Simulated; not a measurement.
Theory: DFT PBE, scalar-relativistic, plane waves, PAW.

Structure of BaAs₂Pd₂:

```
CELL_PARAMETERS angstrom
4.41064 0.00000 0.00000
0.00000 4.41064 0.00000
0.00000 0.00000 5.77888
ATOMIC_POSITIONS crystal
Ba 0.00000 0.00000 0.00000
As 0.50000 0.50000 0.73260
As 0.50000 0.50000 0.26740
Pd 0.50000 0.00000 0.50000
Pd 0.00000 0.50000 0.50000
```

Plane waves to 420 eV, a k mesh through Γ of 8×8×6 on the computed 5-atom cell and Gaussian smearing (0.10 eV); no spin polarisation.

Levels along Γ–X–M–Γ–Z–R–A–Z | X–R | M–A, in eV from the Fermi level, sorted by energy at each point. Points in fractions of the primitive reciprocal vectors: Γ (0.000 0.000 0.000), X (0.000 0.500 0.000), M (0.500 0.500 0.000), Z (0.000 0.000 0.500), R (0.000 0.500 0.500), A (0.500 0.500 0.500).
| point | k (1/Å, with 2π) | band 36 | band 37 | band 38 | band 39 | band 40 | band 41 | band 42 |
| --- | --- | --- | --- | --- | --- | --- | --- | --- |
| Γ | 0.000 | -1.65 | -0.80 | 1.34 | 2.44 | 2.44 | 2.48 | 4.12 |
| - | 0.102 | -1.53 | -0.78 | 1.42 | 2.20 | 2.45 | 2.61 | 4.04 |
| - | 0.203 | -1.37 | -0.73 | 1.61 | 1.67 | 2.49 | 2.94 | 3.46 |
| - | 0.305 | -1.29 | -0.70 | 1.08 | 1.84 | 2.54 | 2.83 | 3.49 |
| - | 0.407 | -1.29 | -0.71 | 0.50 | 1.86 | 2.60 | 2.66 | 3.49 |
| - | 0.509 | -1.34 | -0.75 | -0.02 | 1.62 | 2.67 | 2.84 | 3.13 |
| - | 0.611 | -1.41 | -0.79 | -0.42 | 1.42 | 2.73 | 2.91 | 3.01 |
| X | 0.712 | -1.44 | -0.81 | -0.58 | 1.35 | 2.75 | 2.83 | 3.07 |
| - | 0.814 | -1.47 | -0.74 | -0.63 | 1.40 | 2.08 | 3.00 | 3.39 |
| - | 0.916 | -1.58 | -0.78 | -0.58 | 1.33 | 1.51 | 2.97 | 3.85 |
| - | 1.018 | -1.75 | -0.98 | -0.43 | 0.59 | 1.59 | 3.14 | 3.89 |
| - | 1.119 | -1.50 | -1.19 | -0.30 | -0.12 | 1.47 | 3.49 | 3.69 |
| - | 1.221 | -1.38 | -1.11 | -0.78 | -0.20 | 1.04 | 3.93 | 3.94 |
| - | 1.323 | -1.52 | -1.34 | -0.63 | -0.14 | 0.48 | 4.39 | 4.40 |
| M | 1.425 | -1.62 | -1.57 | -0.12 | -0.12 | -0.07 | 4.68 | 4.68 |
| - | 1.569 | -1.41 | -1.19 | -0.85 | -0.13 | 0.70 | 4.04 | 4.52 |
| - | 1.712 | -1.47 | -0.87 | -0.45 | -0.17 | 1.33 | 3.65 | 4.14 |
| - | 1.856 | -1.73 | -0.24 | -0.19 | 0.43 | 1.57 | 3.56 | 3.98 |
| - | 2.000 | -1.68 | -0.36 | 0.55 | 1.34 | 1.84 | 2.74 | 3.75 |
| - | 2.144 | -1.51 | -0.55 | 1.33 | 1.99 | 2.04 | 2.42 | 3.80 |
| - | 2.288 | -1.50 | -0.74 | 1.50 | 2.07 | 2.35 | 2.69 | 3.69 |
| Γ | 2.432 | -1.65 | -0.80 | 1.34 | 2.44 | 2.44 | 2.48 | 4.12 |
| - | 2.510 | -1.64 | -0.80 | 1.31 | 2.40 | 2.40 | 2.44 | 3.84 |
| - | 2.587 | -1.64 | -0.80 | 1.23 | 2.29 | 2.29 | 2.32 | 3.41 |
| - | 2.665 | -1.64 | -0.80 | 1.11 | 1.99 | 2.16 | 2.16 | 3.07 |
| - | 2.743 | -1.55 | -0.80 | 0.97 | 1.44 | 2.04 | 2.04 | 2.90 |
| - | 2.820 | -1.33 | -0.80 | 0.81 | 0.84 | 1.95 | 1.95 | 2.83 |
| - | 2.898 | -1.05 | -0.80 | 0.23 | 0.75 | 1.89 | 1.89 | 2.80 |
| Z | 2.975 | -0.86 | -0.80 | -0.08 | 0.72 | 1.88 | 1.88 | 2.79 |
| - | 3.077 | -0.79 | -0.76 | -0.05 | 0.62 | 1.74 | 1.77 | 3.07 |
| - | 3.179 | -0.66 | -0.63 | 0.00 | 0.29 | 1.52 | 1.78 | 3.16 |
| - | 3.281 | -0.63 | -0.52 | 0.03 | 0.06 | 1.24 | 2.11 | 2.82 |
| - | 3.382 | -1.01 | -0.35 | 0.01 | 0.28 | 1.00 | 2.55 | 2.62 |
| - | 3.484 | -1.38 | -0.18 | -0.04 | 0.62 | 0.82 | 2.35 | 3.20 |
| - | 3.586 | -1.60 | -0.08 | -0.06 | 0.72 | 0.92 | 2.24 | 3.40 |
| R | 3.688 | -1.67 | -0.10 | -0.01 | 0.68 | 1.05 | 2.20 | 3.33 |
| - | 3.789 | -1.65 | -0.23 | 0.01 | 0.34 | 1.38 | 2.47 | 3.21 |
| - | 3.891 | -1.59 | -0.38 | -0.12 | -0.07 | 1.76 | 2.93 | 3.16 |
| - | 3.993 | -1.53 | -0.55 | -0.50 | -0.20 | 1.99 | 2.58 | 3.80 |
| - | 4.095 | -1.15 | -0.94 | -0.71 | -0.25 | 2.04 | 2.19 | 4.14 |
| - | 4.197 | -1.29 | -0.99 | -0.73 | -0.22 | 1.78 | 1.98 | 4.56 |
| - | 4.298 | -1.54 | -1.25 | -0.35 | -0.19 | 1.41 | 1.90 | 4.90 |
| A | 4.400 | -1.58 | -1.36 | -0.18 | -0.18 | 1.24 | 1.86 | 5.00 |
| - | 4.544 | -1.39 | -1.16 | -0.51 | -0.19 | 1.55 | 1.91 | 4.78 |
| - | 4.688 | -1.18 | -0.92 | -0.69 | -0.20 | 1.85 | 2.13 | 4.30 |
| - | 4.832 | -1.47 | -0.46 | -0.32 | -0.24 | 1.45 | 2.73 | 3.96 |
| - | 4.976 | -1.00 | -0.34 | -0.06 | -0.04 | 0.93 | 3.09 | 3.32 |
| - | 5.120 | -0.64 | -0.51 | 0.04 | 0.29 | 0.74 | 2.64 | 3.14 |
| - | 5.263 | -0.74 | -0.72 | -0.03 | 0.58 | 1.30 | 2.10 | 3.15 |
| Z | 5.407 | -0.86 | -0.80 | -0.08 | 0.72 | 1.88 | 1.88 | 2.79 |
| X | 5.407 | -1.44 | -0.81 | -0.58 | 1.35 | 2.75 | 2.83 | 3.07 |
| - | 5.485 | -1.41 | -0.79 | -0.67 | 1.46 | 2.59 | 2.71 | 3.23 |
| - | 5.563 | -1.31 | -0.88 | -0.72 | 1.74 | 2.25 | 2.55 | 3.47 |
| - | 5.640 | -1.15 | -1.12 | -0.61 | 1.86 | 2.11 | 2.42 | 3.36 |
| - | 5.718 | -1.35 | -0.93 | -0.47 | 1.47 | 2.31 | 2.50 | 2.66 |
| - | 5.796 | -1.52 | -0.63 | -0.29 | 1.11 | 1.94 | 2.25 | 2.90 |
| - | 5.873 | -1.63 | -0.29 | -0.11 | 0.81 | 1.34 | 2.21 | 3.22 |
| R | 5.951 | -1.67 | -0.10 | -0.01 | 0.68 | 1.05 | 2.20 | 3.33 |
| M | 5.951 | -1.62 | -1.57 | -0.12 | -0.12 | -0.07 | 4.68 | 4.68 |
| - | 6.029 | -1.62 | -1.57 | -0.12 | -0.12 | -0.01 | 4.72 | 4.72 |
| - | 6.106 | -1.60 | -1.57 | -0.13 | -0.13 | 0.15 | 4.42 | 4.83 |
| - | 6.184 | -1.58 | -1.57 | -0.14 | -0.14 | 0.39 | 3.72 | 5.01 |
| - | 6.262 | -1.58 | -1.53 | -0.16 | -0.16 | 0.67 | 3.04 | 5.23 |
| - | 6.339 | -1.58 | -1.46 | -0.17 | -0.17 | 0.95 | 2.44 | 5.40 |
| - | 6.417 | -1.58 | -1.40 | -0.18 | -0.18 | 1.16 | 2.02 | 5.11 |
| A | 6.495 | -1.58 | -1.36 | -0.18 | -0.18 | 1.24 | 1.86 | 5.00 |

Spin-orbit coupling is left out, which matters for the bands of heavy elements.

A run of the PBE single point behind this (5 atoms in its input) took 50 s of wall time on 2 threads of Arm Neoverse V1, with a peak memory of 0.72 GiB. The command was `dft run input.yaml --threads 2 --pin off --max-ram 5120MiB --backend cpu --events-out ev --progress --plain --runs-dir out`. The host was shared with other jobs. The program was a development build.
